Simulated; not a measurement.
# Relaxing rocksalt-structured LaTe

**What was measured.** A cell as deposited of cubic LaTe (space group Fm-3m), temperature not stated, from the Crystallography Open Database (1966), has a = 6.429 Å and 33.22 Å³/atom.

The computed numbers are results of PBE, scalar-relativistic (no spin polarisation) in a plane-wave PAW code at 420 eV, Γ-centred 10×10×10 mesh, 0.05 eV Gaussian smearing; PAW files: the program's generated set soft_2.

The start was a prototype's sites filled with these elements; the Crystallography Open Database holds the compound in this structure.

The start, 1 % over the database's volume:

```
La Te
1.0
     0.00000    3.22167    3.22167
     3.22167    0.00000    3.22167
     3.22167    3.22167    0.00000
La Te
1 1
Direct
  0.50000 0.50000 0.50000
  0.00000 0.00000 0.00000
```

The first steps of the search for zero pressure:

| run | level | k-mesh | kind | V (Å³/atom) | P (GPa) | gap on the mesh (eV) |
| --- | --- | --- | --- | --- | --- | --- |
| 1 | PBE | 10×10×10 | fixed cell | 33.44 | 1.2 | metal |
| 2 | PBE | 10×10×10 | fixed cell | 33.70 | 0.7 | metal |

(1) At which volume does PBE reach zero pressure?

Answer:

(1) 34.13 Å³/atom, about 2.1 % over the start.

The steps that followed:

| run | level | k-mesh | kind | V (Å³/atom) | P (GPa) | E − E(final) (meV/atom) | gap on the mesh (eV) |
| --- | --- | --- | --- | --- | --- | --- | --- |
| 3 | PBE | 10×10×10 | fixed cell | 34.13 | 0.0 | 0.0 | metal |

The cell is relaxed to zero pressure at this level.

The final structure (symmetry read at 0.01 Å). The structure is cubic, space group Fm-3m (No. 225). The conventional cell has a = 6.487 Å, b = 6.487 Å, c = 6.487 Å, α = 90.00°, β = 90.00°, γ = 90.00°. La (site symmetry m-3m) has 6 Te at 3.24 Å as nearest neighbours. Around Te (site symmetry m-3m) lie 6 La at 3.24 Å. (Neighbours are counted to 15 % beyond the shortest distance.)

```csv
atom,site,symmetry,x,y,z
La,4b,m-3m,0.5000,0.0000,0.0000
Te,4a,m-3m,0.0000,0.0000,0.0000
```

At the final geometry the gap, band path included, is zero (metallic). The equation of state gives B0 = 55 GPa and B0′ = 4.6. Against the elements' standard states, run alike and uncorrected, the formation energy is -1.59 eV/atom. 

**Reading the result.**

With 27 valence electrons in the calculation's cell and no magnetic order, the bands, two electrons each, can't all be full or empty: band theory demands a metal. (Only strong correlation, outside this picture, could make a Mott insulator of it.) A formal count (La³⁺, Te²⁻) leaves 1 electron a formula unit beyond the anions' closed shells. It goes into the bands above the anion p states, which fits the metal found.

**Against experiment.** PBE gives 6.487 Å and 34.13 Å³/atom, +2.7 % in volume (+0.9 % in length) from the database's cell. PBE usually overestimates volumes by a few per cent.

No spin–orbit coupling, a notable omission for heavy elements. Spin polarisation wasn't tried.

Run times: 11 of the runs behind this (PBE single point; inputs of 2 atoms) took 3.3 to 20 s of wall time each (median 3.6 s), on 2 threads of Arm Neoverse N1. Launch command: `dft run input.yaml --threads 2 --pin off --max-ram 3072MiB --backend cpu --events-out ev --progress --plain --runs-dir out`. The hosts were shared, and the program was a development build.
